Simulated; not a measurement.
Input of a run:

Contents of input:

```
crystal:
  lattice:
    - [0.0, 2.732, 2.732]
    - [2.732, 0.0, 2.732]
    - [2.732, 2.732, 0.0]
  atoms:
    - { symbol: As, position: [0.5, 0.5, 0.5] }
    - { symbol: Sc, position: [0.0, 0.0, 0.0] }
hamiltonian:
  xc: r2scanh
  pseudopotentials: { kind: paw }
kpoints:
  mp_grid: { grid: [4, 4, 4] }
scf:
  occupations: { method: fermi_dirac, width: 0.05 }
output:
  forces: true
  stress: true
  eigenvalues: true
  write_density: true
  write_potential: true
  elf: true
  volumetric_format: npy
```

Question: Estimate the pressure.

Answer: 0.2 GPa.

Caveat: the k mesh is coarse (spacing up to 0.50 Å⁻¹), so the values aren't converged, least of all with exact exchange; the PAW data sets come from PBE, with cores solved anew for the run's functional, which leaves a small shift of forces and pressure; the thresholds are loose for stress.

Cost: the r2SCANh single point behind this (2 atoms in its input) took 9.3 s (wall time) on one NVIDIA H100 GPU, with 2 threads of AMD EPYC 7R13 (Zen 3). The host was shared, and the program was a development build.
